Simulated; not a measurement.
**Two inputs for VPO5**

Cell: a computed structure from the Materials Project (it need not be an observed phase), atoms as given.

Space group Cc (No. 9); a = 6.8610, b = 7.7702, c = 7.5100 Å, β = 113.44°.

| site | Wyckoff | site symmetry | x | y | z |
| --- | --- | --- | --- | --- | --- |
| V | 4a | 1 | 0.2865 | 0.2313 | 0.5378 |
| P | 4a | 1 | 0.4964 | 0.4249 | 0.2495 |
| O5 | 4a | 1 | 0.8019 | 0.0387 | 0.1280 |
| O6 | 4a | 1 | 0.1910 | 0.0374 | 0.3653 |
| O9 | 4a | 1 | 0.5542 | 0.6907 | 0.6092 |
| O10 | 4a | 1 | 0.4349 | 0.6938 | 0.8822 |
| O13 | 4a | 1 | 0.4798 | 0.1487 | 0.7200 |

One atom of each set is listed; the run and its k-mesh use a cell of 14 atoms with edges of 5.18, 5.18, 7.51 Å.

Reference run. All values are calculated (DFT, PBE, plane waves and PAW, scalar-relativistic, 420 eV cutoff, Γ-centred 4×4×3 k-points, Fermi–Dirac smearing 0.02 eV), not measured.

Problem. The input is changed as follows: `hamiltonian.hubbard`: not typed → {sites: [{species: V, l: d, u_eff: 6.0}], double_counting: amf}; `scf.n_extra_bands`: not typed → 1; `kpoints.mp_grid.grid`: [4, 4, 3] → [3, 3, 2]. What happens to V_zz (10²¹ V/m²) and η?

Solution. 

```tsv
site	V_zz reference	η reference	V_zz changed	η changed
V	2.34	0.50	2.81	0.60
P	0.45	0.72	0.48	0.65
O5	9.74	0.23	10.01	0.30
O6	10.11	0.21	10.29	0.22
O9	10.09	0.11	10.46	0.20
O10	10.80	0.11	11.12	0.07
O13	-1.08	0.14	0.25	0.93
```

The largest change of V_zz along a kept axis is on V, from 2.34 to 2.81. The whole tensor moves most on O13, by 1.15 along its most changed direction. In per cent, |V_zz| changes by +20 on V, +2 to +4 on O (all sites that start above 0.5, bar those whose gradient vanishes or changes sign or whose main axis turns by over 40°). On O13 the largest principal value lies along another axis in the second run, so the two V_zz can't be compared directly. SCF iterations: 10 and 14. In the changed run the k-mesh is coarser than the standard one, so its values aren't converged ones.

On the reference run: The largest force is 1.5 eV/Å, so the atoms aren't at the calculated equilibrium and relaxing them would move these values.

Time and hardware: of two timed runs behind this (inputs of 14 atoms), the shorter took 14 s of wall time and the longer 31 s, on one thread of Arm Neoverse V2. Launch command: `dft run input.yaml --threads 1 --pin off --max-ram 2560MiB --backend cpu --events-out ev --progress --plain --runs-dir out`. The hosts were shared, so the times are rough. The program was a development build.
